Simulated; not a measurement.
## Polymorphs of MoPt2

Theory: DFT PBE, scalar-relativistic, plane waves, PAW. All cells share a 420 eV cutoff and Γ-centred k meshes spaced at most 0.3 Å⁻¹ (0.19 for metals, 2π included).

Temperature and zero-point effects are left out. The comparison covers the computed candidates alone. The k mesh leaves about 4 meV/atom of noise in metals. Spin–orbit coupling is left out. No run is spin-polarised.

| # | started from | space group | atoms | V (Å³/atom) | ΔE (meV/atom) | gap on mesh (eV) |
| --- | --- | --- | --- | --- | --- | --- |
| 1 | database cell | Immm (No. 71) | 3 | 15.4 | 0 | 0.00 |
| 2 | CaCl2 type, changed | Immm (No. 71) | 3 | 16.1 | 273 | 0.00 |
| 3 | Cu2Sb type | P4/nmm (No. 129) | 6 | 16.4 | 323 | 0.00 |

The lowest structure: Space group Immm (No. 71), orthorhombic, a = 2.779 Å, b = 3.974 Å, c = 8.360 Å. Mo is coordinated by 2 Mo at 2.78 Å and 10 Pt at 2.78–2.82 Å; Pt is coordinated by 7 Pt at 2.73–2.83 Å and 5 Mo at 2.78–2.82 Å. Its energy against the elements is -0.37 eV/atom. Energies over the elements count from the lowest elemental structures computed at the same level, with no empirical corrections.

```xyz
3
Lattice="-1.3894 1.9871 4.1800 1.3894 -1.9871 4.1800 1.3894 1.9871 -4.1800" Properties=species:S:1:pos:R:3 pbc="T T T"
Mo    0.0000    0.0000    0.0000
Pt    0.0000    0.0000    2.8158
Pt    0.0000    0.0000    5.5442
```

The second: Space group Immm (No. 71), orthorhombic, a = 2.721 Å, b = 4.646 Å, c = 7.638 Å. Mo has 8 Pt at 2.72–2.77 Å and 2 Mo at 2.72 Å; Pt is coordinated by 4 Mo at 2.72–2.77 Å and 7 Pt at 2.72–2.87 Å.

Cost: 9 of the runs behind this needed 2.9 s to 10 min of wall time each (median 1.7 min), on 1 to 4 threads of Arm Neoverse V1 or Intel Xeon 6975P-C (Granite Rapids), where recorded. Launch command of the longest: `dft run input.yaml --threads 1 --pin off --max-ram 2560MiB --backend cpu --events-out ev --progress --plain --runs-dir out`. Some hosts were shared, and the program was a development build.
